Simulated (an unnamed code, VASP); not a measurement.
**Two plane-wave programs on Mg3ZnO4**

Contents of INCAR:

```
ALGO = Fast
EDIFF = 1E-6
ENCUT = 520
GGA = PE
ISIF = 2
ISMEAR = 0
LASPH = T
LCHARG = F
LREAL = F
LWAVE = F
NBANDS = 31
NELM = 100
PREC = Accurate
SIGMA = 0.1
```

KPOINTS

```
k-points
0
Gamma
  6 6 2
```

File POSCAR:

```
Mg3ZnO4
1.0
    3.0261890000      0.0000000000      0.0000000000
    0.0000000000      3.0261890000      0.0000000000
    0.0000000000      0.0000000000      8.5532360000
Mg Zn O
3 1 4
Direct
    0.5000000000      0.5000000000      0.7504300000
    0.0000000000      0.0000000000      0.5000000000
    0.5000000000      0.5000000000      0.2495700000
    0.0000000000      0.0000000000      0.0000000000
    0.0000000000      0.0000000000      0.2530800000
    0.5000000000      0.5000000000      0.0000000000
    0.0000000000      0.0000000000      0.7469200000
    0.5000000000      0.5000000000      0.5000000000
```

Input for the unnamed code:

```yaml
crystal:
  lattice:
    - [3.026189, 0.0, 0.0]
    - [0.0, 3.026189, 0.0]
    - [0.0, 0.0, 8.553236]
  atoms:
    - { symbol: Mg, position: [0.5, 0.5, 0.75043] }
    - { symbol: Mg, position: [0.0, 0.0, 0.5] }
    - { symbol: Mg, position: [0.5, 0.5, 0.24957] }
    - { symbol: Zn, position: [0.0, 0.0, 0.0] }
    - { symbol: O, position: [0.0, 0.0, 0.25308] }
    - { symbol: O, position: [0.5, 0.5, 0.0] }
    - { symbol: O, position: [0.0, 0.0, 0.74692] }
    - { symbol: O, position: [0.5, 0.5, 0.5] }
basis:
  ecutwfc: 420
kpoints:
  mp_grid: { grid: [6, 6, 2] }
hamiltonian:
  xc: pbe
scf:
  occupations: { method: gaussian, width: 0.1 }
output:
  forces: true
  stress: true
  eigenvalues: true
```

The cell comes from a database or a generator and needn't be the stable form of this composition.

Alike in both runs: task single point; functional PBE; k mesh 6 × 6 × 2; occupations gaussian, width 0.1 eV; no spin polarisation.

|  | VASP | unnamed code |
| --- | --- | --- |
| version | VASP 6.6.1 | unnamed code |
| potentials or method | VASP PAW PBE potentials, release 64 (Mg, Zn, O) | scalar-relativistic, plane waves, PAW |
| plane-wave cutoff (eV) | 520 | 420 |
| valence electrons in the cell | 42 | 66 |

```tsv
	VASP	unnamed code	unnamed code less VASP
gap on the k mesh at the Fermi level (eV)	2.43	2.46	+0.028
least direct gap on the mesh (eV)	3.25	3.27	+0.020
pressure (GPa)	-0.7	-0.4	+0.28
largest component of the traceless stress (GPa)	0.07	0.05	-0.022
rms of the force components (eV/Å)	0.005	0.010	+0.0057
```

Atom by atom the forces differ by 0.011 eV/Å (rms over components). The functional is the same, so the differences come from potentials, cutoffs and numerics. The two sets of potentials don't hold the same shells in valence.

A k mesh can miss the band edges. As with any semilocal functional, this PBE gap is likely too small.

Run times:

|  | unnamed code | VASP |
| --- | --- | --- |
| wall time | 1.3 s | not given |
| run on | 4 threads | 1 core |
| processor | Arm Neoverse V2 | Intel Xeon 6975P-C (Granite Rapids) |
| launch command | `dft run input.yaml --threads 4 --pin off --max-ram 9216MiB --backend cpu --events-out ev --progress --plain --runs-dir out` | `mpirun -np 1 vasp_std > vasp.out` |

Each run was timed once on a host shared with other jobs, which can slow it. A run may also have computed things that aren't shown. The unnamed code was a development build.
